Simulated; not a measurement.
# LiCu2O2 (Pnma): magnetic orders compared

The task here is to estimate one member of a computed series from the others.

Program: an electronic-structure code. Level of theory: DFT PBE, scalar-relativistic, plane waves, PAW. These are calculated values, not measurements.

**The starting structure**

Symmetry: Pnma, No. 62, orthorhombic system. The conventional cell has a = 5.738 Å, b = 2.886 Å, c = 12.645 Å, α = 90.00°, β = 90.00°, γ = 90.00°. Li (site symmetry m) has 5 O at 2.08 to 2.13 Å as nearest neighbours. Cu (site symmetry m) has 4 O at 1.99 to 2.01 Å as nearest neighbours. Around Cu (site symmetry m) lie 2 O at 1.86 to 1.88 Å. Around O (site symmetry m) lie 3 Cu at 1.86 to 1.99 Å and 2 Li at 2.10 Å. Around O (site symmetry m) lie 3 Cu at 1.88 to 2.01 Å and 3 Li at 2.08 to 2.13 Å.

Structure file:

```
CELL_PARAMETERS angstrom
5.73825 0.00000 0.00000
0.00000 2.88604 0.00000
0.00000 0.00000 12.64468
ATOMIC_POSITIONS crystal
Li 0.86611 0.75000 0.42808
Li 0.13389 0.25000 0.57192
Li 0.36611 0.75000 0.07192
Li 0.63389 0.25000 0.92808
Cu 0.62292 0.25000 0.60108
Cu 0.12292 0.25000 0.89892
Cu 0.87708 0.75000 0.10108
Cu 0.62085 0.25000 0.24162
Cu 0.37915 0.75000 0.75838
Cu 0.12085 0.25000 0.25838
Cu 0.87915 0.75000 0.74162
Cu 0.37708 0.75000 0.39892
O 0.38496 0.75000 0.61126
O 0.11504 0.25000 0.11126
O 0.88496 0.75000 0.88874
O 0.63500 0.25000 0.09286
O 0.36500 0.75000 0.90714
O 0.13500 0.25000 0.40714
O 0.61504 0.25000 0.38874
O 0.86500 0.75000 0.59286
```

This cell comes from an earlier session at PBE: 10.470 Å³/atom at 0.02 GPa, on a 6×12×4 mesh.

The first run:

input.yaml

```yaml
crystal:
  lattice:
    - [5.7382536298, 0.0, 0.0]
    - [0.0, 2.886039919, 0.0]
    - [0.0, 0.0, 12.6446830428]
  atoms:
    - { symbol: Li, position: [0.8661072381, 0.75, 0.4280849906] }
    - { symbol: Li, position: [0.1338927619, 0.25, 0.5719150094] }
    - { symbol: Li, position: [0.3661072381, 0.75, 0.0719150094] }
    - { symbol: Li, position: [0.6338927619, 0.25, 0.9280849906] }
    - { symbol: Cu, position: [0.6229160139, 0.25, 0.6010829591], spin: 1.0 }
    - { symbol: Cu, position: [0.1229160139, 0.25, 0.8989170409], spin: 1.0 }
    - { symbol: Cu, position: [0.8770839861, 0.75, 0.1010829591], spin: -1.0 }
    - { symbol: Cu, position: [0.6208546833, 0.25, 0.2416229055] }
    - { symbol: Cu, position: [0.3791453167, 0.75, 0.7583770945] }
    - { symbol: Cu, position: [0.1208546833, 0.25, 0.2583770945] }
    - { symbol: Cu, position: [0.8791453167, 0.75, 0.7416229055] }
    - { symbol: Cu, position: [0.3770839861, 0.75, 0.3989170409], spin: -1.0 }
    - { symbol: O, position: [0.3849598032, 0.75, 0.6112581927] }
    - { symbol: O, position: [0.1150401968, 0.25, 0.1112581927] }
    - { symbol: O, position: [0.8849598032, 0.75, 0.8887418073] }
    - { symbol: O, position: [0.6350009021, 0.25, 0.0928614007] }
    - { symbol: O, position: [0.3649990979, 0.75, 0.9071385993] }
    - { symbol: O, position: [0.1350009021, 0.25, 0.4071385993] }
    - { symbol: O, position: [0.6150401968, 0.25, 0.3887418073] }
    - { symbol: O, position: [0.8649990979, 0.75, 0.5928614007] }
basis:
  ecutwfc: 420
  ecutrho_ratio: 4
kpoints:
  mp_grid: { grid: [6, 12, 4] }
hamiltonian:
  xc: pbe
scf:
  occupations: { method: gaussian, width: 0.05 }
  lower_state_search: "off"
output:
  forces: true
  stress: true
  eigenvalues: true
  populations: true
magnetization:
  spin_polarized: true
```

Run with:

```sh
> dft run input.yaml --threads 8 --pin off --max-ram 22528MiB --backend cpu --events-out ev --progress --plain --runs-dir out
```

Among the steps run: Antiferromagnetic, in the cell as typed; Ferrimagnetic, in the cell as typed; No spin polarisation.

One table of the session follows, with a row left open; its other results are not shown here.

It belongs to the step «The orders side by side». 

```
                                      order  above the lowest (meV/atom)  gap on the mesh (eV)
                              ferromagnetic                          0.7                  0.10
antiferromagnetic, in the cell as typed (1)                          0.4                  0.19
antiferromagnetic, in the cell as typed (2)                          0.0                  0.35
antiferromagnetic, in the cell as typed (3)                          0.2                  0.27
        ferrimagnetic, in the cell as typed                            ?                     ?
                       no spin polarisation                         21.3                  0.00
```

Q: Estimate the row for ferrimagnetic, in the cell as typed from the others.

As computed: above the lowest (meV/atom): 0.3; gap on the mesh (eV): 0.11. In the column «above the lowest (meV/atom)» it lies between antiferromagnetic, in the cell as typed (3) (0.2) and antiferromagnetic, in the cell as typed (1) (0.4).

To keep in mind: Only these orders were tried, at zero temperature; the one found in experiment may not be among them.

Wall-clock times with 20 atoms in the input, where recorded: PBE single point (5 runs), 15 s to 2.8 min each; PBE cell relaxation (2 runs), 3.3 to 5.3 min each. They ran on 8 threads of Intel Xeon Platinum 8488C (Sapphire Rapids). Each time covers all that its run computed. The hosts were shared, so the times are rough. The program was a development build.
